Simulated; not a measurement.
Crystal: YbCu2Si2.

```
Yb Cu Si
1.0
    -2.01830    2.01830    4.90160
     2.01830   -2.01830    4.90160
     2.01830    2.01830   -4.90160
Yb Cu Si
1 2 2
Cartesian
  0.0000 0.0000 0.0000
  2.0183 0.0000 2.4508
  0.0000 2.0183 2.4508
  0.0000 0.0000 3.7327
  0.0000 0.0000 6.0705
```

The cell comes from a database or a generator and needn't be the stable form of this composition.

Base run:

```yaml
Program: an electronic-structure code
Functional: LDA
Potentials_or_basis: built-in PAW
Cutoff: "420 eV (not typed: the program's choice for these potentials)"
k_mesh: 9 × 9 × 9
Occupations: fermi-dirac, width 0.05 eV
Spin: collinear spin, ferromagnetic start
Starting_moments: "[1.0, 0.6, 0.6, 0.0, 0.0] μB"
```

Its results: band gap on the k mesh none (metal or under the smearing width); pressure -8.4 GPa; net moment 0.00 μB per cell; largest force 0.245 eV/Å.

Problem. The run is repeated on the same cell with these changes: functional from LDA to r2SCAN; cutoff from 420 eV (not typed: the program's choice for these potentials) to 500 eV (not typed: the program's choice for these potentials). What comes out?

Solution. Band gap on the k mesh none (metal or under the smearing width); pressure -2.9 GPa; net moment 0.18 μB per cell; site moments Yb +0.17; Cu +0.00; Si +0.00 μB; largest force 0.061 eV/Å.

Caveats: spin-orbit coupling is left out, which moves the levels of the heavy elements; without U or exact exchange the f levels are misplaced, which can close gaps and shift moments and volumes; the PAW data sets come from PBE, with cores solved anew for the run's functional, which leaves a small shift of forces and pressure; the starting moments weren't kept; the magnetic or orbital state may not be the lowest (some runs).

Wall times with 5 atoms in the input: LDA band structure, 70 s; r2SCAN band structure, 2.8 min. They ran on 2 threads of Arm Neoverse V1. Launch command: `dft run input.yaml --threads 2 --pin off --max-ram 5632MiB --backend cpu --events-out ev --progress --plain --runs-dir out`. Each time covers all that its run computed. The hosts were shared, and the program was a development build.
